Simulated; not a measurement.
## LiCNO: what changed settings do

The reference input for the program (plane-wave DFT with PAW):

```yaml
crystal:
  lattice:
    - [1.6439881806, 0.9491570186, 4.7620539288]
    - [-1.6439881806, 0.9491570186, 4.7620539288]
    - [0.0, -1.8983140372, 4.7620539288]
  atoms:
    - { symbol: Li, position: [0.005259, 0.005259, 0.005259] }
    - { symbol: C, position: [0.497462, 0.497462, 0.497462] }
    - { symbol: "N", position: [0.41396, 0.41396, 0.41396] }
    - { symbol: O, position: [0.583319, 0.583319, 0.583319] }
basis:
  ecutwfc: 420
kpoints:
  mp_grid: { grid: [6, 6, 6] }
hamiltonian:
  xc: pbe
scf:
  occupations: { method: gaussian, width: 0.1 }
output:
  forces: true
  stress: true
  eigenvalues: true
```

Command:

```bash
dft run input.yaml --threads 1 --pin off --max-ram 1331MiB --backend cpu --events-out ev --progress --plain --runs-dir out
```

The run converges in 7 SCF iterations on 32 irreducible k-points: pressure -0.15 GPa, largest force 0.350 eV/Å, gap on the sampled k-points 4.81 eV.

These settings were drawn at random to show what each does; none of the numbers is a converged property of the crystal. Each trial's input is given as a difference from the reference's; energies are extrapolated to zero smearing where there is one, and pressure is positive in compression.

Trial 1 (one atom moved):

```diff
 crystal:
   atoms:
-    - { symbol: "N", position: [0.41396, 0.41396, 0.41396] }
+    - { symbol: "N", position: [0.4174598904, 0.4174598904, 0.4174598904] }
 basis:
-  ecutwfc: 420
+  ecutwfc: 310
 kpoints:
-  mp_grid: { grid: [6, 6, 6] }
+  mp_grid: { grid: [3, 3, 3] }
```

What does the program give?

The run converges in 7 SCF iterations on 6 irreducible k-points: energy 204 meV per atom above the reference, pressure 8.15 GPa, largest force 5.310 eV/Å, gap on the sampled k-points 5.10 eV. It warns that the cutoff lies under the recommended one, 420 eV for these potentials.

Trial 2:

```diff
 scf:
-  occupations: { method: gaussian, width: 0.1 }
+  occupations: { method: tetrahedron }
```

What does the program give?

The run converges in 7 SCF iterations on 32 irreducible k-points: the reference's energy to 0.01 meV per atom, pressure -0.15 GPa, largest force 0.350 eV/Å, gap on the sampled k-points 4.81 eV. It warns that the printed bands weren't solved further after the SCF; that forces and stress under tetrahedra may miss the energy's slope.

Trial 3:

```diff
 basis:
-  ecutwfc: 420
+  ecutwfc: "34 Ry"
```

What happens?

The run converges in 7 SCF iterations on 32 irreducible k-points: energy 2.96 meV per atom below the reference, pressure -0.14 GPa, largest force 0.353 eV/Å, gap on the sampled k-points 4.81 eV.

Trial 4 (volume scaled):

```diff
 crystal:
   lattice:
-    - [1.6439881806, 0.9491570186, 4.7620539288]
-    - [-1.6439881806, 0.9491570186, 4.7620539288]
-    - [0.0, -1.8983140372, 4.7620539288]
+    - [1.7469981277, 1.0086298393, 5.0604374143]
+    - [-1.7469981277, 1.0086298393, 5.0604374143]
+    - [0.0, -2.0172596786, 5.0604374143]
 basis:
+  xc_grid: 1
 hamiltonian:
+  dispersion: d3bjatm
 scf:
-  occupations: { method: gaussian, width: 0.1 }
+  occupations: { method: gaussian, width: 0.24 }
```

What does the program give?

The run converges in 7 SCF iterations on 32 irreducible k-points: pressure -17.64 GPa, largest force 5.502 eV/Å, gap on the sampled k-points 4.26 eV.

Trial 5:

```diff
 hamiltonian:
+  hubbard: { sites: [{ species: "N", l: p, u_eff: 2.3 }], projectors: atomic }
 scf:
-  occupations: { method: gaussian, width: 0.1 }
+  occupations: { method: fermi_dirac, width: "300 K" }
```

What happens?

The run converges in 9 SCF iterations on 32 irreducible k-points: pressure -1.69 GPa, largest force 0.739 eV/Å, gap on the sampled k-points 5.08 eV. Under a U the state reached may not be the lowest.

Trial 6:

```diff
 basis:
-  ecutwfc: 420
+  ecutwfc: "41 Ry"
 kpoints:
-  mp_grid: { grid: [6, 6, 6] }
+  mp_grid: { grid: [3, 3, 3] }
 hamiltonian:
+  dispersion: d3bj
 scf:
+  convergence: { dr2_threshold: "1e-7 eV" }
+dielectric:
+  field_mesh: kpoints
```

How does this run end?

The program refuses the input:

```text
Error: dielectric: with output.stress: true / relax.cell: / md.ensemble: npt_langevin / elastic: — a dielectric run assembles no stress — the request is not carried onto its reference SCF, so the run would end without the tensor the deck asked for; drop the stress request and compute the stress in a separate scf run of the same crystal
```

Next try, with these keys changed back:

```diff
-dielectric:
-  field_mesh: kpoints
```

The run converges in 7 SCF iterations on 6 irreducible k-points: pressure -1.69 GPa, largest force 0.365 eV/Å, gap on the sampled k-points 4.85 eV. It warns that the SCF threshold is loose for the stress.

Wall time of the runs with 4 atoms in the input, where recorded: PBE+D3(BJ) single point, 2.5 s; PBE single point (4 runs), 1.7 to 4.6 s each; PBE+D3(BJ)+ATM single point, 5.8 s; PBE+U single point, 5.9 s. They ran on one thread (processor not recorded). Each time covers all that its run computed. The program was a development build.
